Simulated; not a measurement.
Input file:

```yaml
crystal:
  lattice:
    - [1.5978511991, 0.9225198199, 4.3396010046]
    - [-1.5978511991, 0.9225198199, 4.3396010046]
    - [0.0, -1.8450396399, 4.3396010046]
  atoms:
    - { symbol: Mg, position: [0.0, 0.0, 0.0] }
    - { symbol: C, position: [0.5, 0.5, 0.5] }
    - { symbol: "N", position: [0.3884113265, 0.3884113265, 0.3884113265] }
    - { symbol: "N", position: [0.6115886735, 0.6115886735, 0.6115886735] }
basis:
  ecutwfc: 420
kpoints:
  mp_grid: { grid: [9, 9, 9] }
hamiltonian:
  xc: pbesol
scf:
  occupations: { method: gaussian, width: 0.02 }
output:
  forces: true
  stress: true
  eigenvalues: true
  populations: true
  write_density: true
  write_potential: true
  elf: true
  volumetric_format: npy
```

Run as
```bash
dft run input.yaml --threads 1 --pin off --max-ram 1331MiB --backend cpu --events-out ev --progress --plain --runs-dir out
```

Method: DFT PBEsol, scalar-relativistic, plane waves, PAW.

Part of what the program printed, abridged (iterations and final results):

```
SCF iter   1: F=—  HF=-2913.947525 eV  |F-HF|=—  |Δ(HF+E_count)|=         —  Δρ=1.22e-2  dr2=3.81e-2  ethr=1.77e-3  ⟨swp⟩=6.1  Hψ=7098  notcnv=0
SCF iter   2: F=—  HF=-2913.935967 eV  |F-HF|=—  |Δ(HF+E_count)|=   1.16e-2  Δρ=4.38e-3  dr2=4.25e-3  ethr=1.59e-4  ⟨swp⟩=2.6  Hψ=2722  notcnv=0
SCF iter   3: F=—  HF=-2913.935034 eV  |F-HF|=—  |Δ(HF+E_count)|=   9.33e-4  Δρ=6.02e-4  dr2=4.83e-5  ethr=1.77e-5  ⟨swp⟩=2.0  Hψ=2197  notcnv=0
SCF iter   4: F=—  HF=-2913.935043 eV  |F-HF|=—  |Δ(HF+E_count)|=   8.50e-6  Δρ=7.01e-5  dr2=1.20e-6  ethr=2.01e-7  ⟨swp⟩=2.1  Hψ=1906  notcnv=0
SCF iter   5: F=-2913.935043 eV  HF=-2913.935043 eV  |F-HF|=2.92e-10  |Δ(HF+E_count)|=   5.41e-7  Δρ=1.46e-5  dr2=6.44e-8  ethr=5.00e-9  ⟨swp⟩=2.2  Hψ=2254  notcnv=0
SCF iter   6: F=-2913.935043 eV  HF=-2913.935043 eV  |F-HF|=1.12e-9  |Δ(HF+E_count)|=   2.44e-8  Δρ=3.73e-6  dr2=2.83e-9  ethr=2.68e-10  ⟨swp⟩=6.0  Hψ=7994  notcnv=0
SCF 1 converged in 6 iterations: F = -2913.935043 eV  dr2 = 2.83e-9
SCF converged after 6 iterations
Free energy (F): -2913.935043 eV
Harris-Foulkes:  -2913.935043 eV  (|F-HF|=1.12e-9)
Internal energy: -2913.935043 eV  (E = F + TS)
E sigma→0 (E₀):  -2913.935043 eV
Fermi energy:    8.079420 eV
--- Per-component energies (eV) ---
  E_band       = -322.076135
  E_kinetic    = 419.901056
  E_local      = -2181.291048  (includes V_loc(G=0)·N_el)
  E_nonlocal   = 215.298774
  E_hartree    = 768.470890
  E_xc         = -194.357927
  E_vxc        = -247.122506  (∫ρ·V_xc dr)
  E_paw        = -617.884123  (= ΣΔE_a)
  E_vpaw       = -65.805551  (= ΣTr[D̂ρ^β])
  E_aug_tail   = 0.000168  (compensation charges beyond the density's cutoff)
  E_ewald      = -1324.208994
  E_core_change = 0.136160  (= ΣΔE_core)
  E_smearing   =  0.000000  (= −TS)
--- Forces (eV/Å), atoms counted from 1 ---
  atom   1  Mg     0.00000000     0.00000000     0.00000000
  atom   2  C      0.00000000     0.00000000     0.00000000
  atom   3  N      0.00000000     0.00000000    12.62208347
  atom   4  N      0.00000000     0.00000000   -12.62208347
--- Stress (GPa, compression-positive) ---
       40.314987       0.000000       0.000000
        0.000000      40.314987       0.000000
        0.000000       0.000000     -72.081764
  P = ⅓ Tr σ = 2.8494 GPa (28.494 kbar)
--- Band table (eV; the first three rows and the last of 85) ---
  k-point 0: bands = ["-65.3772", "-32.3745", "-32.3156", "-32.3156", "-10.5264", "-7.2129", "-2.4371", "4.8285", "4.8285", "4.8990", "5.1748", "5.1748", "10.2325", "11.8363", "11.8363", "14.7292"]
  k-point 1: bands = ["-65.3768", "-32.3738", "-32.3214", "-32.3169", "-10.4071", "-7.2262", "-2.2957", "3.7909", "4.5541", "4.7385", "5.1118", "5.7553", "10.6888", "11.5872", "11.8429", "15.0714"]
  k-point 2: bands = ["-65.3759", "-32.3718", "-32.3363", "-32.3202", "-10.0797", "-7.2681", "-1.9249", "2.3502", "4.0251", "4.5510", "4.9265", "5.9728", "10.6022", "11.8068", "11.8614", "15.9662"]
  k-point 84: bands = ["-65.3768", "-32.3742", "-32.3214", "-32.3169", "-9.3051", "-9.1289", "0.3995", "1.7750", "3.6672", "3.7339", "6.8780", "7.0519", "10.0408", "10.6347", "12.5949", "13.6177"]
--- Löwdin populations: 4 sites ---
  site symbol q [e]
     0     Mg      8.3689
     1      C      3.8695
     2      N      5.8111
     3      N      5.8111
  spilling = 0.005809 (of n_electrons = 24.000000)
```

Self-consistency was reached.

Timing: the PBEsol single point behind this (4 atoms in its input) took 6.7 s of wall time on one thread (processor not recorded). The program was a development build.
